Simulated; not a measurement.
**A vibration from a frozen displacement in YOF**

Computed with an electronic-structure code, DFT PBE, scalar-relativistic, plane waves, PAW. The runs took a 420 eV cutoff, a Γ-centred 6×6×6 mesh and Gaussian smearing (0.05 eV). No spin polarisation. Energies are free energies at this smearing, counted from the undisturbed cell; pressure is positive in compression.

Reference structure (relaxed at this level; it needn't be the usual structure):

```
Y O F
1.0
     1.90975    1.10260    6.36963
    -1.90975    1.10260    6.36963
     0.00000   -2.20519    6.36963
Y O F
2 2 2
Direct
  0.24083 0.24083 0.24083
  0.75917 0.75917 0.75917
  0.12181 0.12181 0.12181
  0.87819 0.87819 0.87819
  0.37007 0.37007 0.37007
  0.62993 0.62993 0.62993
```

Atom 1 (Y) is moved by x along the Cartesian unit vector (0.707, -0.707, 0.000); the cell and all other atoms stay fixed. The cell's volume is 80.47 Å³; the moved atoms weigh 88.906 u together and the others 158.901 u.

```csv
x (Å),ΔE (meV/cell),total force on the moved atoms along the move (eV/Å),pressure (GPa)
-0.1000,34.87,0.7167,0.3316
-0.0800,22.08,0.5629,0.2121
-0.0600,12.31,0.4155,0.1200
-0.0400,5.42,0.2733,0.0548
-0.0200,1.35,0.1351,0.0159
0.0000,0.00,0.0000,0.0031
0.0400,5.32,-0.2651,0.0539
0.0600,11.94,-0.3970,0.1171
0.0800,21.20,-0.5297,0.2051
0.1000,33.13,-0.6640,0.3181
```

What frequency belongs to this motion?

The force constant is k = −dF/dx = 6.713 eV/Å², from the parabola through x = -0.0200, 0 and 0.0400. In every cell the moved atoms swing against the rest, so the mass is μ = m₁m₂/(m₁ + m₂) = 57.009 u, and ν̃ = 521.5 cm⁻¹ × √(|k|/μ) = 179 cm⁻¹. The pattern needn't be a normal mode: ν̃² is then a weighted mean of the squared nonzero frequencies at the zone centre of this cell, taken without macroscopic field, so it lies between the lowest and the highest of them.

How far does the harmonic law reach?

At x = -0.100 Å, kx²/2 = 33.57 meV against the computed 34.87 meV (+3.9 %): the well is still close to harmonic there.

Cost: 10 runs of about 0.89 core-minutes in all, on AMD EPYC 9R45 (Zen 5) (shared hosts).